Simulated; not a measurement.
AlBW:

```
Al B W
1.0
     1.60080   -6.95295    0.00000
     1.60080    6.95295    0.00000
     0.00000    0.00000    3.10200
Al B W
2 2 2
Direct
  0.69731 0.30326 0.24143
  0.30022 0.70046 0.75080
  0.54296 0.46964 0.25695
  0.46237 0.53641 0.75409
  0.07641 0.89570 0.76144
  0.92074 0.09454 0.23528
```

The cell isn't the ideal one: all atoms moved at random, sigma 0.02 Å a component.

| Item | Value |
| --- | --- |
| Program | unnamed code |
| Task | relaxation of cell and atoms |
| Functional | PBE |
| Potentials or basis | built-in PAW earlier set |
| Cutoff | 1050 eV |
| Density cutoff | 4200 eV |
| k mesh | 9 × 9 × 9 |
| Occupations | fermi-dirac, width 0.05 eV |
| Spin | no spin polarisation |

At the start: volume 11.51 Å³/atom.

Where does the relaxation end?

It ends after 6 steps and the volume is 11.72 Å³/atom (+1.9 %); space group Cmcm (No. 63, to 0.05 Å).

Step by step:
| step | energy change (eV) | largest force (eV/Å) | volume (Å³) |
| --- | --- | --- | --- |
| 1 | 0.0000 | 1.4065 | 69.05 |
| 2 | -0.1126 | 0.5509 | 70.55 |
| 3 | -0.1377 | 0.1287 | 70.37 |
| 4 | -0.1447 | 0.0175 | 70.35 |
| 5 | -0.1448 | 0.0022 | 70.34 |
| 6 | -0.1449 | 0.0022 | 70.34 |

Final structure:
```xyz
6
Lattice="1.6111 -7.0006 0.0000 1.6111 7.0006 0.0000 0.0000 0.0000 3.1181" Properties=species:S:1:pos:R:3 pbc="T T T"
Al    1.6111   -2.7982    0.7795
Al    1.6111    2.7982    2.3386
B     1.6111   -0.4766    0.7795
B     1.6111    0.4766    2.3386
W     1.6111    5.7372    2.3386
W     1.6111   -5.7372    0.7795
```

Caveat: the plane-wave basis is chosen anew once the cell has moved, so the energies of steps on either side of that aren't comparable.

The PBE cell relaxation behind this (6 atoms in its input) took 30 min of wall time on 2 threads of Intel Xeon at 2.7 GHz, with a peak memory of 3.1 GiB. Launch command: `dft run input.yaml --threads 2 --pin off --max-ram 5632MiB --backend cpu --events-out ev --progress --plain --runs-dir out`. The host was shared with other jobs. The program was a development build.
